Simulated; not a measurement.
# Sn (Im-3m): settings compared, part 2 of 2

The steps go on from the part before.

**4. Single point, PBEsol, 25.07 Å³/atom (strain_xy = -0.04)**

Input file input.yaml:

```yaml
crystal:
  lattice:
    - [-1.8188657464, 1.8188657464, 1.8946518192]
    - [1.8188657464, -1.8188657464, 1.8946518192]
    - [1.8188657464, 1.8188657464, -1.8946518192]
  atoms:
    - { symbol: Sn, position: [0.0, 0.0, 0.0] }
kpoints:
  mp_grid: { grid: [10, 10, 10] }
scf:
  occupations: { method: fermi_dirac, width: 0.05 }
hamiltonian:
  xc: pbesol
  pseudopotentials: { kind: all_electron, lapw: { basis_error: 0.001 } }
output:
  forces: true
  stress: true
  eigenvalues: true
```

Potentials or basis: all-electron LAPW, scalar-relativistic.

Started as:

```sh
dft run input.yaml --threads 1 --pin off --max-ram 3072MiB --backend cpu --events-out ev --progress --plain --runs-dir out
```

Output:

```text
Warning: RAYON_NUM_THREADS=1 ignored (pool sized by the plan → 1); use --threads N
LAPW: plane waves up to 6.943 Å⁻¹, error target 1.0e-3 eV per atom; small_component_spin mean_spin; Sn in spheres of 1.597 Å, 22 of its electrons in bands, Dirac shells [] (how accurate: hamiltonian.pseudopotentials.lapw.basis_error, Limitations)
Engine: dft, x86_64-unknown-linux-gnu
Pseudopotentials: kind: all_electron
Pseudopotential: Sn, LAPW, valence charge 22, lapw/all_electron/scalar/gaussian/Sn, Koelling and Harmon's equation, gaussian nucleus
Functional definition: PBEsol
  exchange = pbesol_x
  correlation = pbesol_c
Crystal: 1 atoms, lattice volume = 25.072 Å³
Basis set: ecut = 183.66240354890837 eV, 141 PW (Γ), exchange–correlation at level 2
Bands: 15, of which v1, the nominal top of the filled ones, is band 11 counted from 1 (10 counted from 0)
Symmetry: 16 space group operations
Space group: I4/mmm (ITA 139), of the structure as read, at distance tolerance 2.9e-5 Å
k-points: 102 of 1000
Non-local potential: Sn, projectors of the file, none
Initial density: superposition of atomic densities (chi_scale 0.1, normalization cell)
Initial wavefunctions: plane waves of lowest kinetic energy (no species holds an atomic orbital)
Functional: x = pbesol(κ = 0.804, μ = 0.12345679012345678), c = pbesol(β = 0.046)
iter 1 solved again at ethr=2.07e-5 eV; its pass at ethr=1.00e-1 eV (dr2=4.55e-3 eV) is discarded
SCF iter   1: F=—  HF=-168015.003025 eV  |F-HF|=—  |Δ(HF+E_count)|=         —  Δρ=5.63e-3  dr2=4.61e-3  ethr=2.07e-5  ⟨swp⟩=3.7  Hψ=11202  notcnv=0
preconditioner: auto → Kerker (q_TF=auto, 2.670 Å⁻¹)  [metal: Δε(μ)=0.015 eV  Ē_g=23.281 eV  σ=0.050 eV  W_gap=0.08  n_scr=12 (ndim 8)  ℏωp=27.7 eV  f_vac=0.000  D(μ)=0.88/eV (n_scr^D=12)]
SCF iter   2: F=—  HF=-168014.985634 eV  |F-HF|=—  |Δ(HF+E_count)|=   1.74e-2  Δρ=3.21e-3  dr2=1.69e-3  ethr=2.07e-5  ⟨swp⟩=2.0  Hψ=4404  notcnv=0
SCF iter   3: F=—  HF=-168014.984198 eV  |F-HF|=—  |Δ(HF+E_count)|=   1.44e-3  Δρ=1.76e-3  dr2=6.04e-4  ethr=7.69e-6  ⟨swp⟩=2.0  Hψ=4399  notcnv=0
SCF iter   4: F=—  HF=-168014.984107 eV  |F-HF|=—  |Δ(HF+E_count)|=   9.04e-5  Δρ=7.65e-4  dr2=1.43e-4  ethr=2.75e-6  ⟨swp⟩=2.0  Hψ=4401  notcnv=0
iter 5 solved again at ethr=3.79e-8 eV; its pass at ethr=6.51e-7 eV (dr2=8.33e-6 eV) is discarded
SCF iter   5: F=—  HF=-168014.984155 eV  |F-HF|=—  |Δ(HF+E_count)|=   4.79e-5  Δρ=1.54e-4  dr2=8.31e-6  ethr=3.79e-8  ⟨swp⟩=2.0  Hψ=7472  notcnv=0
SCF iter   6: F=—  HF=-168014.984156 eV  |F-HF|=—  |Δ(HF+E_count)|=   6.09e-7  Δρ=5.39e-5  dr2=8.14e-7  ethr=3.78e-8  ⟨swp⟩=2.0  Hψ=4399  notcnv=0
SCF iter   7: F=-168014.984156 eV  HF=-168014.984156 eV  |F-HF|=2.74e-9  |Δ(HF+E_count)|=   2.59e-8  Δρ=1.08e-5  dr2=3.07e-8  ethr=3.70e-9  ⟨swp⟩=2.0  Hψ=4399  notcnv=0
SCF 1 converged in 7 iterations: F = -168014.984156 eV  dr2 = 3.07e-8
SCF converged after 7 iterations
Free energy (F): -168014.984156 eV
Harris-Foulkes:  -168014.984156 eV  (|F-HF|=2.74e-9)
Internal energy: -168014.977228 eV  (E = F + TS)
E sigma→0 (E₀):  -168014.980692 eV
Entropy (-TS):   -0.006928 eV (-6.928 meV/atom)
Fermi energy:    15.128793 eV
--- Per-component energies (eV) ---
  E_band       = -669.558070
  E_kinetic    = 176692.394558
  E_xc         = -4422.703345
  E_electrostatic = -340284.668441  (all electrons and nuclei)
  E_smearing   = -0.006928  (= −TS)
  E_closure    = 0.000000  (closes the sum)
  E_atoms      = -168010.797820  (free atoms, spherical and without spin; not in F)
  Σ components = -168014.984156   (vs F -168014.984156, Δ=0.00e0)
  Basis errors (estimates in eV, not in F): energy 2.4e-4 per atom: plane waves 2.4e-4 (1.2e-4 summed), levels above the bands 7.0e-98, relativity 1.5e-8, radial functions 3.9e-6, core shells 5.5e-10; eigenvalues (radial functions only) 2.1e-5; not estimated: angular momenta, meshes, grids; target (lapw.basis_error) 1.0e-3; muffin-tin radii Sn 1.597 Å
--- Forces (eV/Å), atoms counted from 1 ---
  atom   1  Sn    -0.00000000    -0.00000000     0.00000000
  max |Σ_I F_I| component: 7.40e-31 eV/Å
--- Stress (GPa, compression-positive) ---
        2.282576      -0.000000      -0.000000
       -0.000000       2.282576       0.000000
       -0.000000       0.000000       2.677460
  P = ⅓ Tr σ = 2.4142 GPa (24.142 kbar)
--- Band table (eV; the first three rows and the last of 102) ---
  k-point 0: bands = ["-114.1343", "-69.9672", "-69.9672", "-69.9630", "-6.4109", "-6.4109", "-6.3950", "-6.2410", "-6.2191", "3.4151", "23.6822", "23.9130", "23.9130", "27.0321", "27.6256"]
  k-point 1: bands = ["-114.1342", "-69.9676", "-69.9671", "-69.9632", "-6.4174", "-6.3886", "-6.3836", "-6.2401", "-6.2251", "3.6553", "22.1914", "22.7269", "23.3779", "25.8583", "25.9119"]
  k-point 2: bands = ["-114.1342", "-69.9689", "-69.9671", "-69.9637", "-6.4343", "-6.3774", "-6.3114", "-6.2376", "-6.2367", "4.3784", "18.8119", "21.1487", "22.2697", "24.5763", "24.7315"]
  k-point 101: bands = ["-114.1337", "-69.9713", "-69.9713", "-69.9676", "-6.4454", "-6.4351", "-6.1554", "-6.1435", "-6.1435", "13.0610", "14.0214", "14.8302", "14.8302", "18.8099", "19.1521"]
```

It took 4.2 s on 1 thread of Intel Xeon 6975P-C (Granite Rapids), shared host; peak memory 0.31 GiB.

Results:

* Free energy: -168014.9842 eV
* Pressure: 2.4 GPa
* Band gap on the k mesh: none (metal or under the smearing width)

**5. Single point, PBEsol, 26.13 Å³/atom (strain_xy = -0.02)**

input.yaml, as its differences from that of step 4:

```diff
@@ -2,5 +2,5 @@
   lattice:
-    - [-1.8188657464, 1.8188657464, 1.8946518192]
-    - [1.8188657464, -1.8188657464, 1.8946518192]
-    - [1.8188657464, 1.8188657464, -1.8946518192]
+    - [-1.8567587828, 1.8567587828, 1.8946518192]
+    - [1.8567587828, -1.8567587828, 1.8946518192]
+    - [1.8567587828, 1.8567587828, -1.8946518192]
   atoms:
```

Started as:

```sh
dft run input.yaml --threads 1 --pin off --max-ram 3072MiB --backend cpu --events-out ev --progress --plain --runs-dir out
```

Wall time 3.8 s (1 thread of Intel Xeon 6975P-C (Granite Rapids), shared host); peak memory 0.31 GiB.

It converged, with:

```yaml
Free_energy: -168014.9904 eV
Pressure: -0.2 GPa
Band_gap_on_the_k_mesh: none (metal or under the smearing width)
```

**6. Single point, LDA, 25.57 Å³/atom (volume scaled by 0.94)**

Input file input.yaml:

```yaml
crystal:
  lattice:
    - [-1.8559746029, 1.8559746029, 1.8559746029]
    - [1.8559746029, -1.8559746029, 1.8559746029]
    - [1.8559746029, 1.8559746029, -1.8559746029]
  atoms:
    - { symbol: Sn, position: [0.0, 0.0, 0.0] }
kpoints:
  mp_grid: { grid: [10, 10, 10] }
scf:
  occupations: { method: fermi_dirac, width: 0.05 }
hamiltonian:
  xc: lda
  pseudopotentials: { kind: all_electron, lapw: { basis_error: 0.001 } }
output:
  forces: true
  stress: true
  eigenvalues: true
```

Potentials or basis: all-electron LAPW, scalar-relativistic.

Started as:

```sh
dft run input.yaml --threads 1 --pin off --max-ram 3072MiB --backend cpu --events-out ev --progress --plain --runs-dir out
```

It took 2.5 s on 1 thread of AMD EPYC 7R13 (Zen 3), shared host; peak memory 0.26 GiB.

It converged, with:

- Free energy: -167944.8679 eV
- Pressure: -0.5 GPa
- Band gap on the k mesh: none (metal or under the smearing width)

**7. Single point, LDA, 26.12 Å³/atom (volume scaled by 0.96)**

input.yaml, as its differences from that of step 6:

```diff
@@ -2,5 +2,5 @@
   lattice:
-    - [-1.8559746029, 1.8559746029, 1.8559746029]
-    - [1.8559746029, -1.8559746029, 1.8559746029]
-    - [1.8559746029, 1.8559746029, -1.8559746029]
+    - [-1.8690452773, 1.8690452773, 1.8690452773]
+    - [1.8690452773, -1.8690452773, 1.8690452773]
+    - [1.8690452773, 1.8690452773, -1.8690452773]
   atoms:
```

Started as:

```sh
dft run input.yaml --threads 1 --pin off --max-ram 3072MiB --backend cpu --events-out ev --progress --plain --runs-dir out
```

Wall time 2.4 s (1 thread of AMD EPYC 7R13 (Zen 3), shared host); peak memory 0.25 GiB.

Results (log left out):

```
Free energy            : -167944.8642 eV
Pressure               : -1.6 GPa
Band gap on the k mesh : none (metal or under the smearing width)
```

**8. Single point, LDA, 26.66 Å³/atom (volume scaled by 0.98)**

input.yaml, as its differences from that of step 7:

```diff
@@ -2,5 +2,5 @@
   lattice:
-    - [-1.8690452773, 1.8690452773, 1.8690452773]
-    - [1.8690452773, -1.8690452773, 1.8690452773]
-    - [1.8690452773, 1.8690452773, -1.8690452773]
+    - [-1.881935652, 1.881935652, 1.881935652]
+    - [1.881935652, -1.881935652, 1.881935652]
+    - [1.881935652, 1.881935652, -1.881935652]
   atoms:
```

Started as:

```sh
dft run input.yaml --threads 1 --pin off --max-ram 3072MiB --backend cpu --events-out ev --progress --plain --runs-dir out
```

Run time: 2.4 s. Hardware: 1 thread of AMD EPYC 7R13 (Zen 3), shared host; peak memory 0.25 GiB.

Results (log left out):

| Property | Result |
| --- | --- |
| Free energy | -167944.8571 eV |
| Pressure | -2.6 GPa |
| Band gap on the k mesh | none (metal or under the smearing width) |

**9. Single point, LDA, 27.20 Å³/atom**

input.yaml, as its differences from that of step 8:

```diff
@@ -2,5 +2,5 @@
   lattice:
-    - [-1.881935652, 1.881935652, 1.881935652]
-    - [1.881935652, -1.881935652, 1.881935652]
-    - [1.881935652, 1.881935652, -1.881935652]
+    - [-1.8946518192, 1.8946518192, 1.8946518192]
+    - [1.8946518192, -1.8946518192, 1.8946518192]
+    - [1.8946518192, 1.8946518192, -1.8946518192]
   atoms:
```

Potentials or basis: all-electron LAPW, scalar-relativistic.

Started as:

```sh
dft run input.yaml --threads 1 --pin off --max-ram 3072MiB --backend cpu --events-out ev --progress --plain --runs-dir out
```

It took 2.5 s on 1 thread of AMD EPYC 7R13 (Zen 3), shared host; peak memory 0.25 GiB.

Results (log left out):

```yaml
Free_energy: -167944.8470 eV
Pressure: -3.4 GPa
Band_gap_on_the_k_mesh: none (metal or under the smearing width)
```

**10. Single point, LDA, 27.75 Å³/atom (volume scaled by 1.02)**

input.yaml, as its differences from that of step 9:

```diff
@@ -2,5 +2,5 @@
   lattice:
-    - [-1.8946518192, 1.8946518192, 1.8946518192]
-    - [1.8946518192, -1.8946518192, 1.8946518192]
-    - [1.8946518192, 1.8946518192, -1.8946518192]
+    - [-1.9071995479, 1.9071995479, 1.9071995479]
+    - [1.9071995479, -1.9071995479, 1.9071995479]
+    - [1.9071995479, 1.9071995479, -1.9071995479]
   atoms:
```

Started as:

```sh
dft run input.yaml --threads 1 --pin off --max-ram 3072MiB --backend cpu --events-out ev --progress --plain --runs-dir out
```

Run time: 2.4 s. Hardware: 1 thread of AMD EPYC 7R13 (Zen 3), shared host; peak memory 0.25 GiB.

The run converged. Its results:

| Item | Value |
| --- | --- |
| Free energy | -167944.8342 eV |
| Pressure | -4.1 GPa |
| Band gap on the k mesh | none (metal or under the smearing width) |

**11. Single point, LDA, 28.29 Å³/atom (volume scaled by 1.04)**

input.yaml, as its differences from that of step 10:

```diff
@@ -2,5 +2,5 @@
   lattice:
-    - [-1.9071995479, 1.9071995479, 1.9071995479]
-    - [1.9071995479, -1.9071995479, 1.9071995479]
-    - [1.9071995479, 1.9071995479, -1.9071995479]
+    - [-1.9195843076, 1.9195843076, 1.9195843076]
+    - [1.9195843076, -1.9195843076, 1.9195843076]
+    - [1.9195843076, 1.9195843076, -1.9195843076]
   atoms:
```

Started as:

```sh
dft run input.yaml --threads 1 --pin off --max-ram 3072MiB --backend cpu --events-out ev --progress --plain --runs-dir out
```

Run time: 2.3 s. Hardware: 1 thread of AMD EPYC 7R13 (Zen 3), shared host; peak memory 0.26 GiB.

Results (log left out):

```
Free energy            : -167944.8190 eV
Pressure               : -4.8 GPa
Band gap on the k mesh : none (metal or under the smearing width)
```

**12. Single point, LDA, 28.84 Å³/atom (volume scaled by 1.06)**

input.yaml, as its differences from that of step 11:

```diff
@@ -2,5 +2,5 @@
   lattice:
-    - [-1.9195843076, 1.9195843076, 1.9195843076]
-    - [1.9195843076, -1.9195843076, 1.9195843076]
-    - [1.9195843076, 1.9195843076, -1.9195843076]
+    - [-1.9318112889, 1.9318112889, 1.9318112889]
+    - [1.9318112889, -1.9318112889, 1.9318112889]
+    - [1.9318112889, 1.9318112889, -1.9318112889]
   atoms:
```

Potentials or basis: all-electron LAPW, scalar-relativistic.

Started as:

```sh
dft run input.yaml --threads 1 --pin off --max-ram 3072MiB --backend cpu --events-out ev --progress --plain --runs-dir out
```

It took 2.1 s on 1 thread of AMD EPYC 7R13 (Zen 3), shared host; peak memory 0.24 GiB.

Results (log left out):

| Quantity | Value |
| --- | --- |
| Free energy | -167944.8018 eV |
| Pressure | -5.4 GPa |
| Band gap on the k mesh | none (metal or under the smearing width) |

**13. Equation of state, LDA**

Potentials or basis: all-electron LAPW, scalar-relativistic.

This step only gathers the single runs of the series.

Results:

```yaml
Equilibrium_volume: "25.32 Å³/atom (rough: see the caveat)"
Bulk_modulus: 56 GPa (rough)
```

Energy against volume, from the lowest point:
```tsv
volume (Å³/atom)	energy (meV/atom)
25.573	0.00
26.117	3.70
26.661	10.83
27.205	20.96
27.749	33.75
28.293	48.90
28.837	66.11
```

Caveat: the minimum lies near or beyond the end of the volumes run.

**14. Overview**

```csv
task,level,potentials or basis,cutoff (eV),basis error allowed,pressure (GPa)
band structure,PBEsol,all-electron PAW datasets made for the crystal,240,-,-2.2
band structure,PBEsol,"all-electron LAPW, inner shells corrected to Dirac's equation",171,0.001 eV/atom,-2.2
equation of state,LDA,"all-electron LAPW, scalar-relativistic",-,0.001 eV/atom,-
```

Alike in all rows: no spin polarisation; cell as given; k mesh 10 × 10 × 10; smearing fermi-dirac 0.05 eV.

Caveats: spin-orbit coupling is left out, which moves the levels of the heavy elements (some runs); the minimum lies near or beyond the end of the volumes run (some runs).

Compare energies only between runs with the same functional and basis.
